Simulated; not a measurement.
**Energy landscape near a TiAu structure**

All numbers below come from DFT PBE, scalar-relativistic, plane waves, PAW.

Plane waves to 420 eV, a k mesh through Γ of 12×12×12 on the computed 2-atom cell and Gaussian smearing (0.10 eV); no spin polarisation.

Reference cell:

```xyz
2
Lattice="3.2540 0.0000 0.0000 0.0000 3.2540 0.0000 0.0000 0.0000 3.2540" Properties=species:S:1:pos:R:3 pbc="T T T"
Ti    1.6270    1.6270    1.6270
Au    0.0000    0.0000    0.0000
```

Each variant moves atoms of this cell by the vectors given, if any (Å), and then applies a symmetric strain (tensor components, Cartesian axes). The reference cell isn't relaxed at this level. Energies are per atom at zero smearing, counted from the lowest variant. Pressure is positive in compression.

1. no strain; moves: Ti1 (-0.017, -0.029, 0.083)
2. strain (xx yy zz yz xz xy, %) 5.35 4.07 -2.99 6.00 0.00 0.00; moves: Ti1 (0.000, 0.026, -0.014); Au2 (0.000, -0.026, 0.014)
3. strain (xx yy zz yz xz xy, %) 4.57 3.74 2.90 0.99 3.00 1.27; moves: Ti1 (-0.096, -0.112, 0.028); Au2 (0.096, 0.112, -0.028)

```
result  ΔE (meV/atom) P (GPa) largest force (eV/Å)
     A           41.5    -5.17                  0.20
     B            0.0     1.51                  0.25
     C          108.2    -8.12                  0.61
```

(1) Which variant gave which result?

Spin–orbit coupling is left out, which can shift energies with elements as heavy as these. Spin polarisation was left out, and a magnetic state may lie lower.

Answers

(1) A is 2, B is 1, C is 3. The pressure falls as the cell grows: from the smallest volume to the largest the variants are 1, 2, 3.

Run times: 3 timed runs behind this (PBE single point; inputs of 2 atoms) needed 13 to 27 s of wall time each, on one thread (processor not recorded). Launch command: `dft run input.yaml --threads 1 --pin off --max-ram 1331MiB --backend cpu --events-out ev --progress --plain --runs-dir out`. The program was a development build.
